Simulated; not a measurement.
Runs of the program on Cl. It takes space group Cmce (No. 64, orthorhombic). The conventional cell has a = 6.290 Å, b = 4.500 Å, c = 8.210 Å, α = 90.00°, β = 90.00°, γ = 90.00°. Cl (site symmetry m) is surrounded by 1 Cl at 2.02 Å.

```tsv
level	cutoff (eV)	gap on the mesh (eV)	pressure (GPa)	largest force (eV/Å)
r2SCAN	282	2.88	-0.7	0.20
LDA	283	2.34	-2.4	0.19
PBE	282	2.50	(a)	(b)
PBEsol	282	2.44	-0.9	0.17
```

Alike in all rows: task band structure; potentials or basis all-electron LAPW, scalar-relativistic; no spin polarisation; cell as given; k mesh 7 × 7 × 4; smearing fermi-dirac 0.05 eV; basis error allowed 0.002 eV/atom.

Q: Estimate the missing entries.

A: (a) 0.7; (b) 0.10.

Time and hardware: 4 timed runs behind this (inputs of 4 atoms) took 35 to 47 s of wall time each, on 2 threads of AMD EPYC 7R43 (Zen 3). The hosts were shared, so the times are rough. The program was a development build.
